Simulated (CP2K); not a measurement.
Crystal: TiBr2.

```
Br Ti
1.0
     3.62900    0.00000    0.00000
    -1.81450    3.14281    0.00000
     0.00000    0.00000    6.49200
Br Ti
2 1
Direct
  0.66667 0.33333 0.75000
  0.33333 0.66667 0.25000
  0.00000 0.00000 0.00000
```

Program: CP2K 2026.2. Alike in all runs: no spin polarisation; cell as given; k mesh 8 × 8 × 4.

Task: Order these runs on this cell by their pressure, lowest first.
A. level PBEsol; potentials or basis POTENTIAL_UZH Br GTH-PBE-q7, Ti GTH-PBE-q12; TZVP-MOLOPT-PBE-GTH basis; smearing fermi-dirac 0.05 eV; EPS_DEFAULT 1.0E-10; CUTOFF of the grids 450 Ry
B. level TASK; potentials or basis POTENTIAL_UZH Br GTH-SCAN-q7, Ti GTH-SCAN-q12; TZVP-MOLOPT-SCAN-GTH basis; smearing fermi-dirac 0.01 eV; EPS_DEFAULT 1.0E-10; points a segment of the path (NPOINTS) 10; bands added on the path 2; CUTOFF of the grids 675 Ry
C. level SCAN; potentials or basis POTENTIAL_UZH Br GTH-SCAN-q7, Ti GTH-SCAN-q12; TZVP-MOLOPT-SCAN-GTH basis; smearing fermi-dirac 0.05 eV; EPS_DEFAULT 1.0E-9; points a segment of the path (NPOINTS) 6; bands added on the path 2; CUTOFF of the grids 675 Ry

Result: A (-3.6 GPa), C (-2.0 GPa), B (4.3 GPa).

Caveats: the basis of atomic orbitals isn't converged, which shifts pressures, moduli and gaps; the potentials were made for another functional, which shifts forces and pressure (some runs); this functional lacks dispersion, which binds the layers, so the pressure and a relaxed spacing across them are unreliable (some runs).

Wall time of the runs with 3 atoms in the input: PBEsol single point, 26 s; SCAN band structure, 78 s; TASK band structure, 2 min. They ran on one thread of Arm Neoverse V2. Launch command of the longest: `OMP_NUM_THREADS=1 cp2k.psmp -i tibr2_bands.inp -o tibr2_bands.out`. This isn't a like-for-like benchmark. The hosts were shared with other jobs.
